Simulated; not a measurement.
MoP: a jump of C

All numbers below come from DFT PBE, scalar-relativistic, plane waves, PAW. Run with 420 eV cutoff, 4×4×4 k-mesh, Gaussian smearing of 0.10 eV, no spin polarisation.

Host crystal, relaxed:

```
Mo P
1.0
     3.24104    0.00000    0.00000
    -1.62052    2.80683    0.00000
     0.00000    0.00000    3.19523
Mo P
1 1
Direct
  0.00000 0.00000 0.00000
  0.33333 0.66667 0.50000
```

In a supercell of 16 host sites, interstitial C hops to an equivalent place, moving 3.24 Å between the relaxed ends. Climbing-image nudged elastic band at fixed cell with images 0 (start) to 6 (end), the path measured over all atoms, converged to 0.05 eV/Å; the order of the saddle wasn't checked, and the small cell leaves errors of about a tenth of an eV.

Supercell rows in host cell vectors: 0 0 -2; 2 0 0; -2 -2 0. C was set at (0.625, 0.312, 0.250) of the host cell.

At the relaxed start C has 3 Mo at 2.02 Å, 6 P at 2.48 Å.

Q: How high is the barrier, and where does the atom pass?

A: 1.64 eV at image 4, where C has 2 P at 1.86 Å, 2 Mo at 1.88 Å.

Cost: 1 run of about 58 core-minutes, on Intel Xeon Platinum 8488C (Sapphire Rapids) (shared hosts).